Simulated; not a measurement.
Level of theory: DFT PBE, scalar-relativistic, plane waves, PAW, and for the lanthanide a 4f-in-core norm-conserving potential. All cells share a 690 eV cutoff and Γ-centred k meshes spaced at most about 0.3 Å⁻¹ (about 0.25 or finer for metals, 2π included). No spin polarisation.

All energies are static (0 K, no zero-point motion).

**Question.** Which of these relaxed structures of TmCd is the lowest in energy?
A.

```
Tm Cd
1.0
     3.68404    0.00000    0.00000
     0.00000    3.68404    0.00000
     0.00000    0.00000    3.68404
Tm Cd
1 1
Direct
  0.50000 0.50000 0.50000
  0.00000 0.00000 0.00000
```

B.

```
Tm Cd
1.0
     0.00000    3.69802    3.69802
     3.69802    0.00000    3.69802
     3.69802    3.69802    0.00000
Tm Cd
2 2
Direct
  0.00000 0.00000 0.00000
  0.25000 0.25000 0.25000
  0.75000 0.75000 0.75000
  0.50000 0.50000 0.50000
```

C.

```
Tm Cd
1.0
     3.49413    0.00000    0.00000
    -1.74707    3.02601    0.00000
     0.00000    0.00000    5.00284
Tm Cd
1 1
Direct
  0.66667 0.33333 0.50000
  0.00000 0.00000 0.00000
```

**Answer.** A. The next of these, C, lies 235 meV/atom higher. Forms: A caesium chloride type, Pm-3m; C P-6m2; B NaTl (B32) type, Fd-3m. Counting all near atoms (those within 1.25 times the shortest distance at each site; a plus sign parts nearer from farther groups): A has Tm 8+6, Cd 8+6; C has Tm 12, Cd 12; B has Tm 8+6, Cd 8+6. Origin: A, reached from a cell as deposited in COD, among other starts; B and C, invented.

Cells relaxed within their symmetry can be saddle points. Some candidate types were left out of the draw beforehand, so a known form may be missing.

The lanthanide is trivalent by construction, without f bands, f moments or other valences.
